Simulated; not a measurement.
The calculation used DFT PBE, scalar-relativistic, plane waves, PAW. Cutoff 420 eV, Γ-centred meshes of about 0.25 Å⁻¹ or finer for metals and 0.3 Å⁻¹ for insulators (2π included), Gaussian smearing. Collinear spin where magnetic atoms keep a moment.

A is a structure of IrO₂ on record, a cell as deposited in COD. B is the lowest cell that a search over 30 trial structures found without seeing A, relaxed at this level.

A.

```
Ir O
1.0
     4.49900    0.00000    0.00000
     0.00000    4.49900    0.00000
     0.00000    0.00000    3.14600
Ir O
2 4
Direct
  0.00000 0.00000 0.00000
  0.50000 0.50000 0.50000
  0.31100 0.31100 0.00000
  0.18900 0.81100 0.50000
  0.68900 0.68900 0.00000
  0.81100 0.18900 0.50000
```

B.

```
Ir O
1.0
     4.52885    0.00000    0.00000
     0.00000    4.52885    0.00000
     0.00000    0.00000    3.17985
Ir O
2 4
Direct
  0.00000 0.00000 0.00000
  0.50000 0.50000 0.50000
  0.30842 0.30842 0.00000
  0.69158 0.69158 0.00000
  0.19158 0.80842 0.50000
  0.80842 0.19158 0.50000
```

Task: Relax A in the same way. Is it the structure of B, and which is lower?

Result: A relaxes into the same structure; its volume changes by 2.4 % to 10.87 Å³/atom. A ends with no moments, B has no moments. The two are level, and the search found it.

These runs have no spin–orbit coupling, which can matter for Ir. Some types were kept out of the candidates beforehand, so the set may lack a known form.

Cost: of two of the runs behind this (PBE cell relaxation; inputs of 6 atoms), the shorter took 20 s of wall time and the longer 58 s, on one thread of Intel Xeon 6975P-C (Granite Rapids). Launch command: `dft run input.yaml --threads 1 --pin off --max-ram 2560MiB --backend cpu --events-out ev --progress --plain --runs-dir out`. The hosts were shared, and the program was a development build.
